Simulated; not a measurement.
# Mo2N (I4_1/amd): a series of runs

The runs below take Mo2N through relaxation of cell and atoms, with r2SCAN.

Program: an electronic-structure code. These are calculated values, not measurements. Logs are shortened: lines on timing, memory, paths and dates and some standing lists are left out, and cuts for length are marked.

**1. The crystal as given**

Symmetry: I4_1/amd, No. 141, tetragonal system. The conventional cell has a = 4.200 Å, b = 4.200 Å, c = 8.000 Å, α = 90.00°, β = 90.00°, γ = 90.00°. Mo (site symmetry 2mm) has 3 N at 2.06 to 2.10 Å as nearest neighbours. N (site symmetry -4m2) has 6 Mo at 2.06 to 2.10 Å as nearest neighbours.

**2. Relaxation of cell and atoms, r2SCAN**

input.yaml

```yaml
crystal:
  lattice:
    - [-2.1, 2.1, 4.0]
    - [2.1, -2.1, 4.0]
    - [2.1, 2.1, -4.0]
  atoms:
    - { symbol: Mo, position: [0.742, 0.742, 0.0] }
    - { symbol: Mo, position: [0.492, 0.992, 0.5] }
    - { symbol: Mo, position: [0.008, 0.508, 0.5] }
    - { symbol: Mo, position: [0.258, 0.258, 0.0] }
    - { symbol: "N", position: [0.75, 0.25, 0.5] }
    - { symbol: "N", position: [0.0, 0.0, 0.0] }
hamiltonian:
  xc: r2scan
  pseudopotentials: { kind: paw }
kpoints:
  mp_grid: { grid: [9, 9, 9] }
scf:
  occupations: { method: fermi_dirac, width: 0.05 }
output:
  forces: true
  stress: true
  eigenvalues: true
relax:
  f_tol: 0.01
  max_steps: 40
  cell: { stress_tol: 0.05 }
```

Potentials or basis: built-in PAW.

Run with:

```sh
> dft run input.yaml --threads 2 --pin off --max-ram 5632MiB --backend cpu --events-out ev --progress --plain --runs-dir out
```

The program printed:

```text
Warning: RAYON_NUM_THREADS=2 ignored (pool sized by the plan → 2); use --threads N
Engine: dft, aarch64-unknown-linux-gnu
Pseudopotentials: kind: paw
Pseudopotential: Mo, paw, valence charge 14, recommended cutoff 500 eV (meta_gga), Mo.paw
Pseudopotential: N, paw, valence charge 5, recommended cutoff 500 eV (meta_gga), N.paw
Functional definition: r2SCAN
  parameter k0 = 0.174
  parameter k1 = 0.065
  parameter a1 = 4.9479
  exchange = r2scan_x(k0 = k0, k1 = k1, a1 = a1)
  correlation = r2scan_c
Crystal: 6 atoms, lattice volume = 70.560 Å³
Basis set: ecut = 500 eV, 1783 PW (Γ), exchange–correlation on 160×160×160 points (64 copies of the dense FFT grid, shifted against one another)
Bands: 40, of which v1, the nominal top of the filled ones, is band 33 counted from 1 (32 counted from 0)
Symmetry: 16 space group operations
Space group: I41/amd (ITA 141), of the structure as read, at distance tolerance 4.1e-5 Å
k-points: 75 of 729
Non-local potential: Mo, projectors of the file, l = 0: 3, l = 1: 2, l = 2: 2, l = 3: 1
Non-local potential: N, projectors of the file, l = 0: 2, l = 1: 2, l = 2: 1
PAW form: soft (Blöchl's): semilocal exchange-correlation on the pseudo side does not see the compensation charge
PAW frozen core: Mo, regenerated for the run's functional (the file was generated under x = pbe(κ = 0.804, μ = 0.2195149727645171), c = pbe(β = 0.06672455060314922))
PAW frozen core: N, regenerated for the run's functional (the file was generated under x = pbe(κ = 0.804, μ = 0.2195149727645171), c = pbe(β = 0.06672455060314922))
PAW one-centre angular grid: Mo, 590 points (default); XC on 160 Gauss nodes
PAW one-centre angular grid: N, 302 points (default); XC on 160 Gauss nodes
Initial density: superposition of atomic densities (neutral atoms: chi_scale 0, normalization atom), corrected by the library's trained network
Initial wavefunctions: pseudopotential atomic-orbital guess
Functional: x = r2scan, c = r2scan; τ floored in thin density (d = 2e-4 eV/Å³)
SCF iter   1: F=—  HF=-20641.765923 eV  |F-HF|=—  |Δ(HF+E_count)|=         —  Δρ=1.12e-2  dr2=5.48e-2  dr2_τ=3.31e-1  ethr=1.77e-3  ⟨swp⟩=5.9  Hψ=10993  notcnv=0
preconditioner: auto → Kerker (q_TF=auto, 2.698 Å⁻¹)  [metal: Δε(μ)=0.015 eV  Ē_g=7.647 eV  σ=0.050 eV  W_gap=0.07  n_scr=22 (ndim 8)  ℏωp=25.8 eV  f_vac=0.000  D(μ)=3.89/eV (n_scr^D=36)]
SCF iter   2: F=—  HF=-20641.864862 eV  |F-HF|=—  |Δ(HF+E_count)|=   9.89e-2  Δρ=6.79e-3  dr2=1.73e-2  dr2_τ=8.14e-4  ethr=8.31e-5  ⟨swp⟩=2.0  Hψ=5400  notcnv=0  defer=16
SCF iter   3: F=—  HF=-20641.868495 eV  |F-HF|=—  |Δ(HF+E_count)|=   3.63e-3  Δρ=1.59e-3  dr2=1.99e-3  dr2_τ=1.97e-4  ethr=2.62e-5  ⟨swp⟩=2.0  Hψ=5407  notcnv=0  defer=16
SCF iter   4: F=—  HF=-20641.868431 eV  |F-HF|=—  |Δ(HF+E_count)|=   6.37e-5  Δρ=9.76e-4  dr2=5.80e-4  dr2_τ=1.37e-4  ethr=3.01e-6  ⟨swp⟩=2.0  Hψ=4257  notcnv=0  defer=16
SCF iter   5: F=—  HF=-20641.868421 eV  |F-HF|=—  |Δ(HF+E_count)|=   1.01e-5  Δρ=4.97e-4  dr2=1.49e-4  dr2_τ=3.87e-6  ethr=8.79e-7  ⟨swp⟩=2.0  Hψ=3509  notcnv=0  defer=16
SCF iter   6: F=—  HF=-20641.868427 eV  |F-HF|=—  |Δ(HF+E_count)|=   6.24e-6  Δρ=1.47e-4  dr2=1.31e-5  dr2_τ=3.11e-7  ethr=2.26e-7  ⟨swp⟩=2.0  Hψ=4078  notcnv=0  defer=16
SCF iter   7: F=—  HF=-20641.868428 eV  |F-HF|=—  |Δ(HF+E_count)|=   8.88e-7  Δρ=2.91e-5  dr2=5.14e-7  dr2_τ=2.02e-8  ethr=1.99e-8  ⟨swp⟩=2.0  Hψ=4259  notcnv=0  defer=16
SCF iter   8: F=-20641.868428 eV  HF=-20641.868428 eV  |F-HF|=1.51e-9  |Δ(HF+E_count)|=   9.13e-8  Δρ=2.55e-6  dr2=3.14e-9  dr2_τ=2.09e-10  ethr=1.52e-10  ⟨swp⟩=6.6  Hψ=11350  notcnv=0
SCF 1 converged in 8 iterations: F = -20641.868428 eV  dr2 = 3.14e-9
relax step   1: F+E_penalty+E_count = -20641.86842805 eV  Δ(F+E_penalty+E_count) = +0.000e0 eV  max|allowed force component| = 5.242e-1 eV/Å  Δτ_max = 0.0000 Å  P = +7.682 GPa  Ω = 70.560 Å³  (8 SCF iters, dr2 threshold 1.00e-7 eV, accepted)
Crystal: 6 atoms, lattice volume = 72.290 Å³
Basis set: ecut = 500 eV, 1831 PW (Γ), exchange–correlation on 160×160×160 points (64 copies of the dense FFT grid, shifted against one another)
Initial density: handed on by an earlier stage of this run
[... 48 lines left out ...]
Initial wavefunctions: pseudopotential atomic-orbital guess (no wavefunctions were taken with the density)
iter 1 solved again at ethr=2.19e-8 eV; its pass at ethr=3.10e-3 eV (dr2=1.45e-5 eV) is discarded
SCF iter   1: F=—  HF=-20641.945900 eV  |F-HF|=—  |Δ(HF+E_count)|=         —  Δρ=1.72e-4  dr2=8.52e-7  dr2_τ=4.70e-6  ethr=2.19e-8  ⟨swp⟩=4.0  Hψ=19452  notcnv=0
preconditioner: auto → Kerker (q_TF=auto, 2.691 Å⁻¹)  [metal: Δε(μ)=0.008 eV  Ē_g=7.393 eV  σ=0.050 eV  W_gap=0.04  n_scr=22 (ndim 8)  ℏωp=25.6 eV  f_vac=0.000  D(μ)=4.23/eV (n_scr^D=36)]
SCF iter   2: F=—  HF=-20641.945951 eV  |F-HF|=—  |Δ(HF+E_count)|=   5.12e-5  Δρ=8.83e-5  dr2=2.29e-7  dr2_τ=1.49e-6  ethr=1.29e-9  ⟨swp⟩=2.0  Hψ=4278  notcnv=0
SCF iter   3: F=—  HF=-20641.945972 eV  |F-HF|=—  |Δ(HF+E_count)|=   2.01e-5  Δρ=3.83e-6  dr2=4.02e-9  dr2_τ=1.68e-9  ethr=3.47e-10  ⟨swp⟩=2.0  Hψ=5121  notcnv=0
SCF iter   4: F=—  HF=-20641.945972 eV  |F-HF|=—  |Δ(HF+E_count)|=   4.16e-9  Δρ=1.42e-6  dr2=6.64e-10  dr2_τ=2.33e-10  ethr=6.09e-12  ⟨swp⟩=2.0  Hψ=4722  notcnv=0
SCF iter   5: F=—  HF=-20641.945972 eV  |F-HF|=—  |Δ(HF+E_count)|=  8.62e-10  Δρ=3.92e-7  dr2=7.39e-11  dr2_τ=1.63e-11  ethr=1.01e-12  ⟨swp⟩=2.3  Hψ=4845  notcnv=0
SCF iter   6: F=-20641.945972 eV  HF=-20641.945972 eV  |F-HF|=0.00e0  |Δ(HF+E_count)|=  7.28e-11  Δρ=9.57e-8  dr2=6.44e-12  dr2_τ=3.63e-13  ethr=1.00e-12  ⟨swp⟩=4.0  Hψ=9428  notcnv=0
SCF 6 converged in 6 iterations: F = -20641.945972 eV  dr2 = 6.44e-12
relax step   6: F+E_penalty+E_count = -20641.94597164 eV  Δ(F+E_penalty+E_count) = -7.384e-4 eV  max|allowed force component| = 1.845e-3 eV/Å  Δτ_max = 0.0000 Å  P = +0.013 GPa  Ω = 71.734 Å³  stress off target by 3.64e-2 GPa  SCF on the basis re-selected at this cell (its energy is not comparable with the rows above)  (6 SCF iters)
basis re-selected at this cell: Δ(F+E_penalty+E_count) = -7.384e-4 eV, ΔP = +0.002 GPa vs the last step (what re-selecting the basis moved, of the pressure what is left beyond the Pulay correction that the steps carried, after the strain that the cell walked since its last selection, with what the two solves' SCF thresholds leave and, on support functions, any second-order correction that the steps lacked; it is no measure of the basis error at this ecutwfc). This SCF's stress stands 3.64e-2 GPa from its target on what of the cell is left free (relax.cell.stress_tol is 5.00e-2 GPa) and its largest allowed force component is 1.84e-3 eV/Å (relax.f_tol is 1.00e-2 eV/Å): within both
SCF converged after 6 iterations
Free energy (F): -20641.945972 eV
Harris-Foulkes:  -20641.945972 eV  (|F-HF|=0.00e0)
Internal energy: -20641.911928 eV  (E = F + TS)
E sigma→0 (E₀):  -20641.928950 eV
Entropy (-TS):   -0.034043 eV (-5.674 meV/atom)
Fermi energy:    21.107717 eV
--- Per-component energies (eV) ---
  E_band       = -207.943018
  E_kinetic    = 2029.515311
  E_local      = -3366.906877  (includes V_loc(G=0)·N_el)
  E_nonlocal   = 659.074761
  E_hartree    = 1102.767611
  E_xc         = -835.021137
  E_vxc        = -1195.861243  (∫ρ·V_xc dr)
  E_paw        = -13126.220861  (= ΣΔE_a)
  E_vpaw       = -616.500896  (= ΣTr[D̂ρ^β])
  E_aug_tail   = 0.000038  (compensation charges beyond the density's cutoff)
  E_vtau       = 77.200724  (kinetic-family band-sum trace: ∫τ·v_τ [+ j·A + Jᵃ·Aᵃ] dr)
  E_ewald      = -7104.176831
  E_core_change = -0.943944  (= ΣΔE_core)
  E_smearing   = -0.034043  (= −TS)
  E_closure    = 0.000000  (closes the sum)
  Σ components = -20641.945972   (vs F -20641.945972, Δ=0.00e0)
--- Forces (eV/Å), atoms counted from 1 ---
  atom   1  Mo     0.00000000     0.00000000    -0.00184454
  atom   2  Mo    -0.00000000    -0.00000000    -0.00184454
  atom   3  Mo     0.00000000     0.00000000     0.00184454
  atom   4  Mo     0.00000000     0.00000000     0.00184454
  atom   5  N      0.00000000    -0.00000000     0.00000000
  atom   6  N      0.00000000     0.00000000     0.00000000
  max |Σ_I F_I| component: 3.90e-18 eV/Å
--- Stress (GPa, compression-positive) ---
        0.001303       0.000000       0.000000
        0.000000       0.001303       0.000000
        0.000000      -0.000000       0.036440
  P = ⅓ Tr σ = 0.0130 GPa (0.130 kbar)
--- Band table (eV; the first three rows and the last of 75) ---
  k-point 0: bands = ["-42.6943", "-42.4896", "-42.4716", "-42.4284", "-16.4839", "-16.2194", "-16.2194", "-16.1911", "-16.1911", "-15.9796", "-15.9594", "-15.8809", "-15.8809", "-15.5179", "-15.3283", "-15.3283", "2.5613", "3.1331", "13.9106", "14.9014", "14.9014", "15.2489", "15.3201", "15.5450", "15.5450", "15.6981", "16.2515", "18.7854", "18.7854", "19.7856", "20.0548", "20.0548", "20.5651", "20.5651", "20.6923", "21.6056", "22.9860", "23.4101", "23.6872", "23.9947"]
  k-point 1: bands = ["-42.6817", "-42.4937", "-42.4768", "-42.4317", "-16.4575", "-16.3178", "-16.2817", "-16.1684", "-16.1516", "-16.0091", "-15.9132", "-15.8508", "-15.7922", "-15.5415", "-15.3804", "-15.3332", "2.7257", "3.2651", "13.7884", "14.2771", "14.5123", "15.1116", "15.2491", "15.4507", "15.5316", "16.1378", "16.5069", "18.6643", "18.9306", "19.2933", "19.4516", "20.1726", "20.5643", "20.5799", "21.5708", "21.9723", "22.7829", "23.1514", "23.4716", "23.7900"]
  k-point 2: bands = ["-42.6471", "-42.5039", "-42.4901", "-42.4429", "-16.4745", "-16.4385", "-16.3764", "-16.1049", "-16.0577", "-16.0454", "-15.8782", "-15.7690", "-15.6635", "-15.6041", "-15.4737", "-15.3475", "3.1648", "3.6110", "13.3342", "13.4148", "13.8613", "14.2691", "14.5279", "15.1431", "16.1806", "16.6641", "17.4406", "18.4180", "18.8186", "19.0578", "19.3501", "19.5903", "20.7781", "21.4642", "21.4731", "22.3170", "22.3321", "22.7376", "23.4753", "23.5236"]
  k-point 74: bands = ["-42.5723", "-42.5709", "-42.4751", "-42.4679", "-16.4865", "-16.4804", "-16.1264", "-16.0983", "-15.9986", "-15.9621", "-15.9421", "-15.8955", "-15.7155", "-15.6621", "-15.4105", "-15.4073", "2.9698", "2.9786", "14.0560", "14.2845", "14.9266", "14.9441", "15.7776", "15.8250", "16.0243", "16.2535", "16.4560", "16.5202", "17.5651", "17.8053", "20.7040", "20.7992", "20.9579", "21.0303", "21.9470", "22.0132", "22.8790", "23.1756", "23.4306", "23.6037"]
--- Relaxed structure (5 steps of the walk, 5 accepted, 1 SCFs on fresh bases) ---
  F+E_penalty+E_count = -20641.94597164 eV   max|allowed force component| = 1.845e-3 eV/Å   (the final SCF, on the basis selected at the relaxed cell)
  cell:  # Å, volume = 71.7340 Å³
    - [-2.1283077364714456, 2.1283077364714456, 3.95909980102959]
    - [2.1283077364714456, -2.1283077364714456, 3.95909980102959]
    - [2.1283077364714456, 2.1283077364714456, -3.95909980102959]
  atoms:
    - { symbol: Mo, position: [0.7362074372385177, 0.7362074372385177, -1.2774622684731365e-34] }
    - { symbol: Mo, position: [0.4862074372385177, 0.9862074372385177, 0.5] }
    - { symbol: Mo, position: [0.013792562761482267, 0.5137925627614822, 0.5] }
    - { symbol: Mo, position: [0.2637925627614823, 0.2637925627614823, 3.2383559839894934e-34] }
    - { symbol: N, position: [0.7500000000000001, 0.24999999999999992, 0.5000000000000001] }
    - { symbol: N, position: [1.445602896647339e-19, 1.445602896647336e-19, -2.9298543641828394e-34] }
```

Wall time 92 s (2 threads of Arm Neoverse V1, shared host); peak memory 0.78 GiB.

What came out:

```
Free energy                            : -20641.9460 eV
Relaxed volume                         : 11.96 Å³/atom
Relaxed cell                           : a = 4.973 Å, b = 4.973 Å, c = 4.973 Å, α = 129.33°, β = 129.33°, γ = 74.49°
Space group after relaxing (to 0.05 Å) : I4_1/amd (No. 141)
Energy gained by relaxing              : 12.9 meV/atom
Ionic steps                            : 6
Pressure after relaxing                : 0.0 GPa
Band gap on the k mesh                 : none (metal or under the smearing width)
```

Step by step:
| step | energy change (eV) | largest force (eV/Å) | volume (Å³) |
| --- | --- | --- | --- |
| 1 | 0.0000 | 0.5242 | 70.56 |
| 2 | -0.0640 | 0.1950 | 72.29 |
| 3 | -0.0703 | 0.1831 | 71.33 |
| 4 | -0.0767 | 0.0054 | 71.76 |
| 5 | -0.0768 | 0.0020 | 71.73 |
| 6 | -0.0775 | 0.0018 | 71.73 |

Final structure:
```xyz
6
Lattice="-2.1283 2.1283 3.9591 2.1283 -2.1283 3.9591 2.1283 2.1283 -3.9591" Properties=species:S:1:pos:R:3 pbc="T T T"
Mo    0.0000    0.0000    5.8294
Mo    2.1283    0.0000    3.8499
Mo    2.1283    0.0000    0.1092
Mo    0.0000    0.0000    2.0888
N     0.0000    2.1283    1.9795
N     0.0000    0.0000    0.0000
```

Levels at points of the mesh, in eV from the Fermi level:
```tsv
k point	band 31	band 32	band 33	band 34	band 35	band 36
(0.00, 0.00, 0.00)	-1.05	-1.05	-0.54	-0.54	-0.42	0.50
```

Caveat: the plane-wave basis is chosen anew once the cell has moved, so the energies of steps on either side of that aren't comparable; the PAW data sets come from PBE, with cores solved anew for the run's functional, which leaves a small shift of forces and pressure.

**3. Relaxation of cell and atoms, r2SCAN, target pressure 2 GPa, at which the enthalpy is minimised**

input.yaml, as its differences from that of step 2:

```diff
@@ -23,2 +23,6 @@
   eigenvalues: true
+  write_density: true
+  write_potential: true
+  elf: true
+  volumetric_format: npy
 relax:
@@ -26,2 +30,2 @@
   max_steps: 40
-  cell: { stress_tol: 0.05 }
+  cell: { stress_tol: 0.05, p_target: 2.0 }
```

Potentials or basis: built-in PAW.

Run with:

```sh
> dft run input.yaml --threads 2 --pin off --max-ram 5632MiB --backend cpu --events-out ev --progress --plain --runs-dir out
```

The program printed:

```text
Warning: RAYON_NUM_THREADS=2 ignored (pool sized by the plan → 2); use --threads N
Engine: dft, aarch64-unknown-linux-gnu
Pseudopotentials: kind: paw
Pseudopotential: Mo, paw, valence charge 14, recommended cutoff 500 eV (meta_gga), Mo.paw
Pseudopotential: N, paw, valence charge 5, recommended cutoff 500 eV (meta_gga), N.paw
Functional definition: r2SCAN
  parameter k0 = 0.174
  parameter k1 = 0.065
  parameter a1 = 4.9479
[... 144 lines left out ...]
  k-point 2: bands = ["-42.4941", "-42.3470", "-42.3323", "-42.2836", "-16.3322", "-16.2943", "-16.2330", "-15.9592", "-15.9036", "-15.8928", "-15.7245", "-15.6205", "-15.5068", "-15.4443", "-15.3126", "-15.1849", "3.2891", "3.7350", "13.4500", "13.5369", "13.9794", "14.3896", "14.6601", "15.2777", "16.3112", "16.7747", "17.5656", "18.5501", "18.9486", "19.1903", "19.4886", "19.7301", "20.9340", "21.6300", "21.6501", "22.4749", "22.4924", "22.9091", "23.6570", "23.6935"]
  k-point 74: bands = ["-42.4174", "-42.4158", "-42.3167", "-42.3094", "-16.3449", "-16.3384", "-15.9774", "-15.9503", "-15.8439", "-15.8079", "-15.7900", "-15.7415", "-15.5630", "-15.5072", "-15.2489", "-15.2456", "3.0884", "3.0971", "14.1815", "14.4145", "15.0570", "15.0690", "15.8949", "15.9446", "16.1440", "16.3741", "16.5963", "16.6570", "17.6903", "17.9355", "20.8354", "20.9337", "21.1140", "21.1871", "22.1055", "22.1713", "23.0470", "23.3453", "23.6019", "23.7780"]
--- Relaxed structure (6 steps of the walk, 5 accepted, 1 SCFs on fresh bases) ---
  F+E_penalty+E_count = -20641.94319416 eV   max|allowed force component| = 1.322e-4 eV/Å   (the final SCF, on the basis selected at the relaxed cell)
  cell:  # Å, volume = 71.2870 Å³
    - [-2.1245497751878806, 2.1245497751878806, 3.9483591417128907]
    - [2.1245497751878806, -2.1245497751878806, 3.9483591417128907]
    - [2.1245497751878806, 2.1245497751878806, -3.9483591417128907]
  atoms:
    - { symbol: Mo, position: [0.7359094114145383, 0.7359094114145383, -5.5408698796855e-35] }
    - { symbol: Mo, position: [0.48590941141453825, 0.9859094114145383, 0.5] }
    - { symbol: Mo, position: [0.014090588585461753, 0.5140905885854617, 0.5] }
    - { symbol: Mo, position: [0.26409058858546175, 0.26409058858546175, 2.4265188783450297e-34] }
    - { symbol: N, position: [0.7500000000000001, 0.24999999999999994, 0.5000000000000001] }
    - { symbol: N, position: [-7.228014483236693e-20, -7.228014483236708e-20, -1.0126417366321776e-34] }
```

rho_z.tsv:

```text
# z_ang	rho[e/angstrom^3]
# format = dft-planar-average/11
# lattice	-2.124549775	2.124549775	3.948359142
# lattice	2.124549775	-2.124549775	3.948359142
# lattice	2.124549775	2.124549775	-3.948359142
# sites	6
# site	42	-0.000000000	-0.000000000	5.811269304
# site	42	2.124549775	0.000000000	3.837089733
# site	42	2.124549775	-0.000000000	0.111269409
# site	42	0.000000000	0.000000000	2.085448979
# site	7	-0.000000000	2.124549775	1.974179571
# site	7	-0.000000000	0.000000000	-0.000000000
0.000000	1.206915e0
0.124039	1.196899e0
0.248077	1.166097e0
0.372116	1.113316e0
0.496155	1.039237e0
0.620194	9.482439e-1
[... 32 lines left out ...]
4.713471	1.166097e0
4.837510	1.196899e0
```

It took 1.9 min on 2 threads of Arm Neoverse V1, shared host; peak memory 0.79 GiB.

Results:

```
Free energy                                            : -20641.9432 eV
Relaxed volume                                         : 11.88 Å³/atom
Relaxed cell                                           : a = 4.962 Å, b = 4.962 Å, c = 4.962 Å, α = 129.29°, β = 129.29°, γ = 74.54°
Space group after relaxing (to 0.05 Å)                 : I4_1/amd (No. 141)
Energy change on relaxing (the enthalpy is what falls) : -12.5 meV/atom
Ionic steps                                            : 6
Pressure after relaxing                                : 2.0 GPa
Band gap on the k mesh                                 : none (metal or under the smearing width)
```

The path:
```csv
step,energy change (eV),largest force (eV/Å),volume (Å³)
1,0.0000,0.5242,70.56
2,-0.0700,0.1595,71.45
3,-0.0743,0.0137,71.29
4,-0.0743,0.0046,71.28
5,-0.0743,0.0000,71.29
6,-0.0748,0.0001,71.29
```

Final structure:
```
Mo N
1.0
    -2.12455    2.12455    3.94836
     2.12455   -2.12455    3.94836
     2.12455    2.12455   -3.94836
Mo N
4 2
Cartesian
  0.0000 0.0000 5.8113
  2.1245 0.0000 3.8371
  2.1245 0.0000 0.1113
  0.0000 0.0000 2.0854
  0.0000 2.1245 1.9742
  0.0000 0.0000 0.0000
```

Caveat: the plane-wave basis is chosen anew once the cell has moved, so the energies of steps on either side of that aren't comparable; the PAW data sets come from PBE, with cores solved anew for the run's functional, which leaves a small shift of forces and pressure. Zero-point motion and thermal expansion aren't in these numbers.

(Part 1 of 2 ends here.)
